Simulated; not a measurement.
Crystal: CdSnAs2.

```
Sn Cd As
1.0
    -3.07305    3.07305    6.02116
     3.07305   -3.07305    6.02116
     3.07305    3.07305   -6.02116
Sn Cd As
2 2 4
Direct
  0.50000 0.50000 0.00000
  0.25000 0.75000 0.50000
  0.75000 0.25000 0.50000
  0.00000 0.00000 0.00000
  0.87500 0.37964 0.00464
  0.12964 0.12500 0.50464
  0.37500 0.87036 0.99536
  0.62036 0.62500 0.49536
```

The cell is a database's computed one.

| Item | Value |
| --- | --- |
| Program | unnamed code |
| Task | relaxation of cell and atoms |
| Functional | PBE |
| Potentials or basis | built-in PAW |
| Cutoff | 420 eV (not typed: the program's choice for these potentials) |
| k mesh | 6 × 6 × 6 |
| Occupations | fermi-dirac, width 0.05 eV |
| Spin | no spin polarisation |

At the start: volume 28.43 Å³/atom.

Q: Where does the relaxation end?

A: It ends after 5 steps and the volume is 29.41 Å³/atom (+3.4 %); space group I-42d (No. 122, to 0.05 Å).

The path:
```
step  energy change (eV)  largest force (eV/Å)  volume (Å³)
   1              0.0000                0.1265       227.45
   2             -0.0292                0.1115       239.33
   3             -0.0432                0.0027       235.63
   4             -0.0433                0.0023       235.25
   5             -0.0450                0.0025       235.25
```

Final structure:
```cif
data_structure
_symmetry_space_group_name_H-M 'P 1'
_symmetry_Int_Tables_number 1
_cell_length_a 7.5154
_cell_length_b 7.5154
_cell_length_c 7.5154
_cell_angle_alpha 131.188
_cell_angle_beta 131.188
_cell_angle_gamma 71.515
_cell_volume 235.25
loop_
_atom_site_label
_atom_site_type_symbol
_atom_site_fract_x
_atom_site_fract_y
_atom_site_fract_z
_atom_site_occupancy
Sn1 Sn 0.50000 0.50000 0.00000 1
Sn2 Sn 0.25000 0.75000 0.50000 1
Cd1 Cd 0.75000 0.25000 0.50000 1
Cd2 Cd 0.00000 0.00000 0.00000 1
As1 As 0.87500 0.37796 0.00296 1
As2 As 0.12796 0.12500 0.50296 1
As3 As 0.37500 0.87204 0.99704 1
As4 As 0.62204 0.62500 0.49704 1
```

Caveat: the plane-wave basis is chosen anew once the cell has moved, so the energies of steps on either side of that aren't comparable.

Cost: the PBE cell relaxation behind this (8 atoms in its input) needed 44 s on 4 threads of Intel Xeon Platinum 8488C (Sapphire Rapids), with a peak memory of 1 GiB. The command was `dft run input.yaml --threads 4 --pin off --max-ram 11264MiB --backend cpu --events-out ev --progress --plain --runs-dir out`. The host was shared, and the program was a development build.
